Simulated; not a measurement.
# Elastic constants of Li3Bi (Fm-3m), step by step

```
CELL_PARAMETERS angstrom
0.00000 3.32629 3.32629
3.32629 0.00000 3.32629
3.32629 3.32629 0.00000
ATOMIC_POSITIONS crystal
Li 0.75000 0.75000 0.75000
Li 0.50000 0.50000 0.50000
Li 0.25000 0.25000 0.25000
Bi 0.00000 0.00000 0.00000
```

The conventional cell has a = 6.653 Å, b = 6.653 Å, c = 6.653 Å, α = 90.00°, β = 90.00°, γ = 90.00°. Li (atom 1) has 4 Li at 2.88 Å and 4 Bi at 2.88 Å as nearest neighbours. Li (atom 2) is surrounded by 8 Li at 2.88 Å. Around Bi (atom 4) lie 8 Li at 2.88 Å.

Level of theory, where no other is named: PBEsol, all-electron LAPW, scalar-relativistic. k mesh 6×6×6, fixed occupations, basis error target 1 meV/atom. The cell was relaxed by PAW under this functional. This phase needn't be the one found at ambient conditions.

The cell is cubic and carries a residual pressure of -0.01 GPa at this level. Each strain component that symmetry leaves independent is applied at ±0.005, the ions relax wherever a strain frees them, and the stress (tension positive, GPa) is read. Shears are engineering strains, γ = 2ε.

```json
{"strain": "xx", "size": "-0.005", "σxx": "-0.1971", "σyy": "-0.1070", "σzz": "-0.1070", "σyz": "0.0000", "σxz": "0.0000", "σxy": "0.0000"}
{"strain": "xx", "size": "+0.005", "σxx": "0.2175", "σyy": "0.1315", "σzz": "0.1315", "σyz": "0.0000", "σxz": "0.0000", "σxy": "0.0000"}
{"strain": "yz", "size": "-0.005", "σxx": "0.0129", "σyy": "0.0126", "σzz": "0.0126", "σyz": "-0.2171", "σxz": "0.0000", "σxy": "0.0000"}
{"strain": "yz", "size": "+0.005", "σxx": "0.0129", "σyy": "0.0126", "σzz": "0.0126", "σyz": "0.2171", "σxz": "0.0000", "σxy": "0.0000"}
```

A central difference gives one constant, for example C11 ≈ (0.2175 − (-0.1971))/(0.01) = 41.5 GPa; the program then imposes the crystal's symmetry on the whole matrix.

Question: What are the independent elastic constants?

Answer: C11 = 41.5, C12 = 23.8, C44 = 43.4 GPa.

Question: Do they meet the Born conditions?

Answer: C11 − C12 = 17.6, C11 + 2C12 = 89.2 and C44 = 43.4 GPa must all be positive, so the crystal is elastically stable; that says nothing yet of its phonons.

Question: What moduli does a random aggregate of grains have?

Answer: B = (C11 + 2C12)/3 = 29.7 GPa. G_V = (C11 − C12 + 3C44)/5 = 29.6 and G_R = 5(C11 − C12)C44/(4C44 + 3(C11 − C12)) = 16.9, so G_H = 23.2 GPa. Then E = 9BG/(3B + G) = 55.3 GPa, ν = (3B − 2G)/(6B + 2G) = 0.190 and B/G = 1.28, on the brittle side of Pugh's 1.75 (a rule of thumb, made for metals; it doesn't predict ductility here).

Question: With the density of 5.184 g/cm³, how fast does sound travel, and what Debye temperature follows?

Answer: 

```csv
direction,slow (m/s),middle (m/s),fast (m/s)
[100],2828,2894,2894
[110],1303,2894,3831
[111],1981,1981,4111
```

The mean of v⁻³ over directions and branches gives v_m = 2202 m/s and θ_D = (ħ/k_B) v_m (6π²n)^(1/3) = 248 K, n being atoms per volume. Young's modulus spans 24 to 88 GPa over directions, and the universal anisotropy index is 3.76.

Question: How far do the constants move if PAW replaces LAPW in the same cell?

Answer: 

```
constant  LAPW (GPa)  PAW (GPa)  difference
     C11        41.5       41.4        -0.1
     C12        23.8       23.9         0.1
     C44        43.4       43.4         0.0
```

Question: How far do the constants move if all-electron PAW (datasets made for the crystal) replaces LAPW in the same cell?

Answer: 

| constant | LAPW (GPa) | all-electron PAW (datasets made for the crystal) (GPa) | difference |
| --- | --- | --- | --- |
| C11 | 41.5 | 41.4 | -0.1 |
| C12 | 23.8 | 23.9 | 0.1 |
| C44 | 43.4 | 43.4 | 0.0 |

Keep in mind: no spin-orbit coupling on heavy atoms; the frozen-core PAW files of the compared runs were fitted under PBE, their cores solved anew for this functional.

Time and hardware: 3 timed runs behind this (PBEsol elastic-constant; inputs of 4 atoms) took 15 to 46 s of wall time each, on 2 threads of Arm Neoverse V1. Launch command: `dft run input.yaml --threads 2 --pin off --max-ram 5120MiB --backend cpu --events-out ev --progress --plain --runs-dir out`. The hosts were shared, so the times are rough. The program was a development build.
